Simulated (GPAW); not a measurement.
# Mo2N (R-3m) in GPAW: single point with PBEsol

Aim: the single point of Mo2N with PBEsol.

Everything below comes from runs of GPAW 26.7.0. Logs are shortened: lines on timing, memory, paths and dates and some standing lists are left out, and cuts for length are marked. The log counts tension as positive stress, the text compression.

### Step 1. The crystal as given

Symmetry: R-3m, No. 166, trigonal system. Conventional cell: a = 2.882 Å, b = 2.882 Å, c = 15.006 Å, α = 90.00°, β = 90.00°, γ = 120.00°. Around Mo (site symmetry 3m) lie 3 N at 2.15 Å. N (site symmetry -3m) has 6 Mo at 2.15 Å as nearest neighbours.

The cell comes from a database or a generator and needn't be the stable form of this composition.

### Step 2. Single point, PBEsol

File run.py:

```python
from ase import Atoms
from ase.dft.bandgap import bandgap
from ase.io import write
from ase.units import GPa
from gpaw import GPAW, PW, setup_paths

setup_paths.insert(0, '.')

atoms = Atoms(['Mo', 'Mo', 'N'],
              cell=[[1.4407811828, 0.8318354037, 5.0020960731],
                    [-1.4407811828, 0.8318354037, 5.0020960731],
                    [0.0, -1.6636708075, 5.0020960731]],
              scaled_positions=[[0.75710852, 0.75710852, 0.75710852],
                                [0.24289148, 0.24289148, 0.24289148],
                                [0.0, 0.0, 0.0]],
              pbc=True)

calc = GPAW(mode=PW(600),
            xc='PBEsol',
            kpts={'size': (9, 9, 9), 'gamma': True},
            occupations={'name': 'fermi-dirac', 'width': 0.05},
            nbands=31,
            maxiter=120,
            txt='gpaw.txt')
atoms.calc = calc
energy = atoms.get_potential_energy()
forces = atoms.get_forces()
stress = atoms.get_stress()
calc.write('gs.gpw')
write('result.traj', atoms)
print(f'Energy: {energy:.6f} eV')
print('Forces (eV/A):')
print(forces.round(4))
print('Stress (GPa):', (stress / GPa).round(3))
print('Fermi level:', round(calc.get_fermi_level(), 4), 'eV')
print(f'Gap: {bandgap(calc)[0]:.4f} eV, direct: {bandgap(calc, direct=True)[0]:.4f} eV')
```

Potentials or basis: PAW data sets generated in the run's folder for this functional, pw.

The run is started by

```console
$ gpaw-setup -f PBEsol Mo N
$ OMP_NUM_THREADS=1 python run.py
```

gpaw.txt:

```text
__  _  _
 | _ |_)|_||  |
 |__||  | ||/\| - 26.7.0

Input parameters:
  mode=PW(ecut=600.0),
  kpts=MonkhorstPack(size=(9, 9, 9), gamma=True),
  maxiter=120,
  nbands=31,
  occupations=Occupations(name='fermi-dirac', width=0.05),
  xc=XC(name='PBEsol')

Diagonalizing LCAO Hamiltonian
Converting LCAO to pw mode

       Mo

       Mo

       N

Atoms  # Å, Bohr magnetons
|   | symbol |         x |         y |         z |    initial magnetic moments |
|---|--------|-----------|-----------|-----------|-----------------------------|
| 0 |     Mo |  0.000000 | -0.000000 | 11.361389 | ( 0.0000,  0.0000,  0.0000) |
| 1 |     Mo | -0.000000 | -0.000000 |  3.644900 | ( 0.0000,  0.0000,  0.0000) |
| 2 |      N |  0.000000 |  0.000000 |  0.000000 | ( 0.0000,  0.0000,  0.0000) |

Unit cell  # Å
| periodic |         x |         y |        z |  lengths |    angles |
|----------|-----------|-----------|----------|----------|-----------|
|      yes |  1.440781 |  0.831835 | 5.002096 | 5.271505 | 31.723244 |
|      yes | -1.440781 |  0.831835 | 5.002096 | 5.271505 | 31.723244 |
|      yes |  0.000000 | -1.663671 | 5.002096 | 5.271505 | 31.723244 |

Number of symmetries: 12
Symmetry operations  # r_c * U_cc + t_c -> r_c
|    | kind |            matrix            |
|----|------|------------------------------|
|  0 |  E   |  1, 0, 0,  0, 1, 0,  0, 0, 1 |
|  1 |  σ   |  1, 0, 0,  0, 0, 1,  0, 1, 0 |
|  2 |  σ   |  0, 1, 0,  1, 0, 0,  0, 0, 1 |
|  3 |  C3  |  0, 1, 0,  0, 0, 1,  1, 0, 0 |
|  4 |  C3  |  0, 0, 1,  1, 0, 0,  0, 1, 0 |
|  5 |  σ   |  0, 0, 1,  0, 1, 0,  1, 0, 0 |
|  6 |  C2  |  0, 0,-1,  0,-1, 0, -1, 0, 0 |
|  7 |  S6  |  0, 0,-1, -1, 0, 0,  0,-1, 0 |
|  8 |  S6  |  0,-1, 0,  0, 0,-1, -1, 0, 0 |
|  9 |  C2  |  0,-1, 0, -1, 0, 0,  0, 0,-1 |
| 10 |  C2  | -1, 0, 0,  0, 0,-1,  0,-1, 0 |
| 11 |  i   | -1, 0, 0,  0,-1, 0,  0, 0,-1 |

BZ-sampling:
  Number of BZ points: 729
  Number of IBZ points: 85

  Monkhorst-Pack size: [9, 9, 9]
  Monkhorst-Pack shift: [0, 0, 0]

K-points  # in reciprocal-cell coordinates
|     |                                coordinates |     weight |
|-----|--------------------------------------------|------------|
|   0 | (  0.00000000,   0.00000000,   0.00000000) | 0.00137174 |
|   1 | (  0.11111111,   0.00000000,  -0.11111111) | 0.00823045 |
|   2 | (  0.11111111,   0.00000000,   0.00000000) | 0.00823045 |
|   3 | (  0.11111111,   0.11111111,  -0.11111111) | 0.00823045 |
|   4 | (  0.11111111,   0.11111111,   0.00000000) | 0.00823045 |
|   5 | (  0.11111111,   0.11111111,   0.11111111) | 0.00274348 |
|   6 | (  0.22222222,  -0.11111111,  -0.11111111) | 0.00823045 |
|   7 | (  0.22222222,   0.00000000,  -0.22222222) | 0.00823045 |
|   8 | (  0.22222222,   0.00000000,  -0.11111111) | 0.01646091 |
|   9 | (  0.22222222,   0.00000000,   0.00000000) | 0.00823045 |
| ... |                                            |            |
|  84 | (  0.44444444,   0.44444444,   0.44444444) | 0.00274348 |

Plane wave coefficients: 1214
Cutoff: 600.0 eV

Spin-components: 1 (collinear spins)
Bands:           31
Projectors:      17
Spin-degeneracy: 2
Datatype:        complex128

Parallelization:
  kpt:    1
  domain: 1
  band:   1

Density:
  Valence electrons: 33.0
  Components: 1
  Grid points: [30 30 30]
  Charge: 0.0  # |e|

Potential:
  Grid points: [30 30 30]

species:
  Mo:
    name:    Molybdenum
    Z:       42.0
    valence: 14
    core:    28
    charge:  0.0  # [|e|]
    compensation charges:
      type: gauss
      rc: 0.38  # [Å]
      lmax: 2
    cutoffs:
      filter: 2.16  # [Å]
      core: 1.42  # [Å]
    projectors
    | kind |    occ | energy [eV] | rcut [Å] |
    |------|--------|-------------|----------|
    |   4s |  2.000 |     -64.262 |    1.238 |
    |   5s |  1.000 |      -4.116 |    1.238 |
    |   4p |  6.000 |     -38.461 |    1.296 |
    |   5p |  0.000 |      -1.012 |    1.296 |
    |   4d |  5.000 |      -3.770 |    1.296 |
    |    d |        |      23.442 |    1.296 |

    Using partial waves for Mo as LCAO basis

  N:
    name:    Nitrogen
    Z:       7.0
    valence: 5
    core:    2
    charge:  0.0  # [|e|]
    compensation charges:
      type: gauss
      rc: 0.18  # [Å]
      lmax: 2
    cutoffs:
      filter: 1.11  # [Å]
      core: 0.96  # [Å]
    projectors
    | kind |    occ | energy [eV] | rcut [Å] |
    |------|--------|-------------|----------|
    |   2s |  2.000 |     -18.455 |    0.603 |
    |   2p |  3.000 |      -7.035 |    0.529 |
    |    s |        |       8.756 |    0.603 |
    |    p |        |      20.177 |    0.529 |
    |    d |        |       0.000 |    0.577 |

    Using partial waves for N as LCAO basis

Reference energy: -221625.392558  # eV

eigensolver:
  PPCG
  Converge bands: occupied
  niter=2

density mixing:
  MSR1-Mixer
  Pratt-step length: 0.05
  Maximum mixing coefficient: 0.75
  Old densities: 10
  SVD Regularization: 0.005
  Good broyden scale: 1.0
  Trust region scale: 1.0
  Backstep threshold: 4.0
  History deletion threshold: 6.0
  Fourier metric: weight=20.0, sigma=0.015

occupation numbers:
  Fermi-Dirac:
    width: 0.0500  # eV

poisson solver:
  ecut: 4800.0  # eV

xc functional:
  name: PBEsol with 2 nearest neighbor stencil

convergence criteria:
- Maximum [total energy] change in last 3 cyles: 0.0005 eV / valence electron
- Maximum integral of absolute [dens]ity change: 0.0001 electrons / valence electron
- Maximum integral of absolute [eigenst]ate change: 4e-08 eV^2 / valence electron
maximum number of iterations: 120

SCF iterations
|iter     | |      energy | eigst |  dens |
|---------|-|-------------|-------|-------|
|iter:   1| |  -37.437330 | +0.39 |       |
|iter:   2| |  -36.428816 | -1.91 | -0.91 |
|iter:   3| |  -33.853832 | -1.10 | -0.97 |
|iter:   4| |  -33.824958 | -2.58 | -1.71 |
|iter:   5| |  -33.825134 | -3.51 | -2.08 |
|iter:   6| |  -33.823990c| -4.17 | -2.40 |
|iter:   7| |  -33.823928c| -5.11 | -2.85 |
|iter:   8| |  -33.823931c| -6.76 | -3.73 |
|iter:   9| |  -33.823932c| -7.87c| -4.25c|

Converged in 9 steps
Energy contributions relative to reference atoms: (reference = -221625.392558)

Energy contributions:
  Kinetic:         -21.699739
  Coulomb:          10.349949
  Zero:             -0.644106
  External:          0.000000
  Xc:              -21.823112
  Entropy:          -0.013847
  Spinorbit:         0.000000
  ----------------------------
  Free energy:     -33.830855
  Extrapolated:    -33.823932

dipole moment: (-0.000000, 0.000000, -37.302725)  # |e|*Ang

Fermi level: 13.813
Eigenvalues  # (at kpt = [0.000, 0.000, 0.000])
| band index |      eig [eV] | occ [0-2] |
|------------|---------------|-----------|
|          0 |       -47.611 |     2.000 |
|        ... |               |           |
|          9 |         6.132 |     2.000 |
|         10 |         8.797 |     2.000 |
|         11 |         8.797 |     2.000 |
|         12 |         9.790 |     2.000 |
|         13 |        12.056 |     2.000 |
|         14 |        12.372 |     2.000 |
|         15 |        12.372 |     2.000 |
|         16 |        13.400 |     1.999 |
|         17 |        14.285 |     0.000 |
|         18 |        14.285 |     0.000 |
|         19 |        14.773 |     0.000 |
|         20 |        14.773 |     0.000 |
|         21 |        17.452 |     0.000 |
|         22 |        17.452 |     0.000 |
|         23 |        20.532 |     0.000 |
|         24 |        23.844 |     0.000 |
|        ... |               |           |
|         30 |        35.928 |     0.000 |

No gap
No difference between direct/indirect transitions

Forces  # eV/Ang
|       x |        y |        z |
|---------|----------|----------|
| 0.00000 |  0.00000 | -0.30265 |  # Mo   0
| 0.00000 | -0.00000 |  0.30265 |  # Mo   1
| 0.00000 |  0.00000 |  0.00000 |  # N    2

Stress tensor  # eV/Ang^3
|        x |         y |        z |
|----------|-----------|----------|
| 0.064884 | -0.000000 | 0.000000 |
| 0.000000 |  0.064884 | 0.000000 |
| 0.000000 |  0.000000 | 0.088919 |

# Writing to gs.gpw (mode='')
```

Run time: 4.7 min. Hardware: 1 thread of Intel Xeon at 2.50GHz (Skylake/Cascade Lake), shared host; peak memory 0.27 GiB.

What came out:

- Free energy: -33.8309 eV
- Pressure: -11.7 GPa
- Largest force: 0.303 eV/Å
- Band gap on the k mesh: none (metal or under the smearing width)

Forces in eV/Å, atoms in the order of the input:
```
Mo   0.000  0.000 -0.303
Mo   0.000  0.000  0.303
N    0.000  0.000  0.000
```

Levels at points of the mesh, in eV from the Fermi level:
```tsv
k point	band 15	band 16	band 17	band 18	band 19	band 20
(0.00, 0.00, 0.00)	-1.44	-1.44	-0.41	0.47	0.47	0.96
```

Caveat: the cutoff is short for stress and forces, so pressures can be off by a GPa or more; the program warned that so skewed a cell can give wrong results.
